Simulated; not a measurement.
input.yaml

```yaml
crystal:
  lattice:
    - [5.1560485728, 0.0, 0.0]
    - [0.0, 5.1560485728, 0.0]
    - [0.0, 0.0, 5.1560485728]
  atoms:
    - { symbol: Ga, position: [0.0929779, 0.0929779, 0.0929779] }
    - { symbol: Ga, position: [0.4070221, 0.9070221, 0.5929779] }
    - { symbol: Ga, position: [0.9070221, 0.5929779, 0.4070221] }
    - { symbol: Ga, position: [0.5929779, 0.4070221, 0.9070221] }
    - { symbol: Pt, position: [0.39943358, 0.39943358, 0.39943358] }
    - { symbol: Pt, position: [0.10056642, 0.60056642, 0.89943358] }
    - { symbol: Pt, position: [0.60056642, 0.89943358, 0.10056642] }
    - { symbol: Pt, position: [0.89943358, 0.10056642, 0.60056642] }
basis:
  ecutwfc: 500
kpoints:
  mp_grid: { grid: [8, 8, 8] }
hamiltonian:
  xc: r2scan
scf:
  occupations: { method: gaussian, width: 0.1 }
output:
  forces: true
  stress: true
  eigenvalues: true
  write_density: true
  write_potential: true
  elf: true
  volumetric_format: npy
```

Run as
```bash
dft run input.yaml --threads 1 --pin off --max-ram 2560MiB --backend cpu --events-out ev --progress --plain --runs-dir out
```

Method: DFT r2SCAN, scalar-relativistic, plane waves, PAW.

Abridged output (iterations and final results):

```
SCF iter   1: F=—  HF=-65312.398479 eV  |F-HF|=—  |Δ(HF+E_count)|=         —  Δρ=1.44e-2  dr2=2.48e-1  dr2_τ=2.77e-2  ethr=1.77e-3  ⟨swp⟩=5.1  Hψ=10885  notcnv=0  defer=90
SCF iter   2: F=—  HF=-65312.379554 eV  |F-HF|=—  |Δ(HF+E_count)|=   1.89e-2  Δρ=5.19e-3  dr2=2.38e-2  dr2_τ=5.77e-3  ethr=2.00e-4  ⟨swp⟩=2.0  Hψ=6303  notcnv=0  defer=267
SCF iter   3: F=—  HF=-65312.382230 eV  |F-HF|=—  |Δ(HF+E_count)|=   2.68e-3  Δρ=2.58e-3  dr2=4.30e-3  dr2_τ=1.26e-4  ethr=1.92e-5  ⟨swp⟩=2.0  Hψ=4011  notcnv=0  defer=267
SCF iter   4: F=—  HF=-65312.382919 eV  |F-HF|=—  |Δ(HF+E_count)|=   6.89e-4  Δρ=5.93e-4  dr2=5.33e-4  dr2_τ=5.46e-5  ethr=3.47e-6  ⟨swp⟩=2.6  Hψ=5946  notcnv=0  defer=267
SCF iter   5: F=—  HF=-65312.382950 eV  |F-HF|=—  |Δ(HF+E_count)|=   3.09e-5  Δρ=2.80e-4  dr2=9.96e-5  dr2_τ=3.57e-6  ethr=4.30e-7  ⟨swp⟩=2.0  Hψ=5201  notcnv=0  defer=267
SCF iter   6: F=—  HF=-65312.383040 eV  |F-HF|=—  |Δ(HF+E_count)|=   8.98e-5  Δρ=8.23e-5  dr2=1.56e-5  dr2_τ=6.34e-7  ethr=8.03e-8  ⟨swp⟩=2.6  Hψ=5887  notcnv=0  defer=267
SCF iter   7: F=—  HF=-65312.383044 eV  |F-HF|=—  |Δ(HF+E_count)|=   4.14e-6  Δρ=3.94e-5  dr2=2.90e-6  dr2_τ=2.08e-7  ethr=1.26e-8  ⟨swp⟩=2.0  Hψ=4478  notcnv=0  defer=267
SCF iter   8: F=—  HF=-65312.383044 eV  |F-HF|=—  |Δ(HF+E_count)|=   1.01e-7  Δρ=8.03e-6  dr2=1.15e-7  dr2_τ=4.67e-9  ethr=2.34e-9  ⟨swp⟩=2.0  Hψ=4279  notcnv=0  defer=267
SCF iter   9: F=-65312.383044 eV  HF=-65312.383044 eV  |F-HF|=1.18e-9  |Δ(HF+E_count)|=   7.01e-8  Δρ=1.95e-6  dr2=4.92e-9  dr2_τ=1.09e-10  ethr=8.06e-11  ⟨swp⟩=11.6  Hψ=23307  notcnv=0
SCF 1 converged in 9 iterations: F = -65312.383044 eV  dr2 = 4.92e-9
SCF converged after 9 iterations
Free energy (F): -65312.383044 eV
Harris-Foulkes:  -65312.383044 eV  (|F-HF|=1.18e-9)
Internal energy: -65312.369819 eV  (E = F + TS)
E sigma→0 (E₀):  -65312.376431 eV
Entropy (-TS):   -0.013225 eV (-1.653 meV/atom)
Fermi energy:    15.183545 eV
--- Per-component energies (eV) ---
  E_band       = -1023.095633
  E_kinetic    = 2997.965813
  E_local      = -13819.541636  (includes V_loc(G=0)·N_el)
  E_nonlocal   = 2521.268768
  E_hartree    = 5831.059069
  E_xc         = -1241.469993
  E_vxc        = -1578.600065  (∫ρ·V_xc dr)
  E_paw        = -45943.791058  (= ΣΔE_a)
  E_vpaw       = -2906.076707  (= ΣTr[D̂ρ^β])
  E_aug_tail   = 0.000422  (compensation charges beyond the density's cutoff)
  E_vtau       = 99.769119  (kinetic-family band-sum trace: ∫τ·v_τ [+ j·A + Jᵃ·Aᵃ] dr)
  E_ewald      = -15654.322946
  E_core_change = -3.538257  (= ΣΔE_core)
  E_smearing   = -0.013225  (= −TS)
--- Forces (eV/Å), atoms counted from 1 ---
  atom   1  Ga    -0.09240583    -0.09240583    -0.09240583
  atom   2  Ga     0.09240583     0.09240583    -0.09240583
  atom   3  Ga     0.09240583    -0.09240583     0.09240583
  atom   4  Ga    -0.09240583     0.09240583     0.09240583
  atom   5  Pt    -0.08073290    -0.08073290    -0.08073290
  atom   6  Pt     0.08073290     0.08073290    -0.08073290
  atom   7  Pt     0.08073290    -0.08073290     0.08073290
  atom   8  Pt    -0.08073290     0.08073290     0.08073290
--- Stress (GPa, compression-positive) ---
      -19.097400       0.000000       0.000000
        0.000000     -19.097400       0.000000
        0.000000       0.000000     -19.097400
  P = ⅓ Tr σ = -19.0974 GPa (-190.974 kbar)
--- Band table (eV; the first three rows and the last of 45) ---
  k-point 0: bands = ["-85.0727", "-85.0696", "-85.0696", "-85.0696", "-38.7443", "-38.7443", "-38.7443", "-38.7115", "-38.7037", "-38.7037", "-38.7037", "-38.6749", "-38.6749", "-38.6614", "-38.6614", "-38.6614", "-0.2425", "-0.2425", "-0.2425", "-0.2300", "-0.2300", "-0.2300", "-0.1928", "-0.1928", "-0.1928", "-0.1722", "-0.1660", "-0.1660", "-0.1438", "-0.1438", "-0.1438", "-0.1126", "-0.1126", "-0.1085", "-0.1085", "-0.1085", "4.2202", "8.3443", "8.3443", "8.3443", "10.4916", "10.4916", "10.4916", "11.0889", "11.0889", "11.0889", "11.1536", "11.6820", "11.6820", "11.6820", "11.6878", "11.6878", "12.5528", "12.5528", "12.5528", "13.3909", "13.3909", "13.8181", "13.8181", "13.8181", "14.87 ...
  k-point 1: bands = ["-85.0726", "-85.0700", "-85.0696", "-85.0694", "-38.7473", "-38.7448", "-38.7403", "-38.7125", "-38.7085", "-38.7048", "-38.6975", "-38.6745", "-38.6737", "-38.6625", "-38.6623", "-38.6610", "-0.2486", "-0.2449", "-0.2412", "-0.2300", "-0.2281", "-0.2231", "-0.1971", "-0.1909", "-0.1874", "-0.1728", "-0.1678", "-0.1663", "-0.1507", "-0.1450", "-0.1401", "-0.1186", "-0.1169", "-0.1148", "-0.1016", "-0.0988", "4.3249", "7.9749", "8.3786", "8.5584", "10.2953", "10.4763", "10.6351", "10.8837", "10.9714", "11.3367", "11.3866", "11.4553", "11.4580", "11.6497", "11.8165", "11.9406", "12.4360", "12.5617", "12.7212", "13.3433", "13.3883", "13.4262", "13.7655", "14.1525", "14.65 ...
  k-point 2: bands = ["-85.0724", "-85.0704", "-85.0695", "-85.0692", "-38.7489", "-38.7460", "-38.7355", "-38.7153", "-38.7115", "-38.7074", "-38.6907", "-38.6736", "-38.6708", "-38.6648", "-38.6641", "-38.6613", "-0.2550", "-0.2458", "-0.2404", "-0.2297", "-0.2277", "-0.2119", "-0.2020", "-0.1877", "-0.1828", "-0.1786", "-0.1722", "-0.1580", "-0.1575", "-0.1490", "-0.1394", "-0.1259", "-0.1237", "-0.1206", "-0.0928", "-0.0897", "4.6356", "7.3635", "8.4713", "8.7000", "10.0776", "10.4207", "10.7514", "10.8681", "10.9131", "11.3170", "11.3237", "11.4549", "11.5593", "11.7164", "11.9575", "12.1590", "12.3513", "12.5781", "12.9497", "13.1783", "13.2434", "13.2584", "13.8051", "13.9252", "14.62 ...
  k-point 44: bands = ["-85.0704", "-85.0704", "-85.0704", "-85.0704", "-38.7401", "-38.7401", "-38.7401", "-38.7401", "-38.6957", "-38.6957", "-38.6957", "-38.6957", "-38.6618", "-38.6618", "-38.6618", "-38.6618", "-0.2324", "-0.2324", "-0.2324", "-0.2324", "-0.2217", "-0.2217", "-0.2217", "-0.2217", "-0.1740", "-0.1740", "-0.1740", "-0.1740", "-0.1394", "-0.1394", "-0.1394", "-0.1394", "-0.1149", "-0.1149", "-0.1149", "-0.1149", "7.9104", "7.9104", "7.9104", "7.9104", "9.5477", "9.5477", "9.5477", "9.5477", "11.2405", "11.2405", "11.2405", "11.2405", "11.4999", "11.4999", "11.4999", "11.4999", "12.9031", "12.9031", "12.9031", "12.9031", "13.1012", "13.1012", "13.1012", "13.1012", "14.3357" ...
```

The run converged.

Spin–orbit coupling is left out, which can shift energies with elements as heavy as these.

Time and hardware: the r2SCAN single point behind this (8 atoms in its input) needed 97 s of wall time on one thread (processor not recorded). The program was a development build.
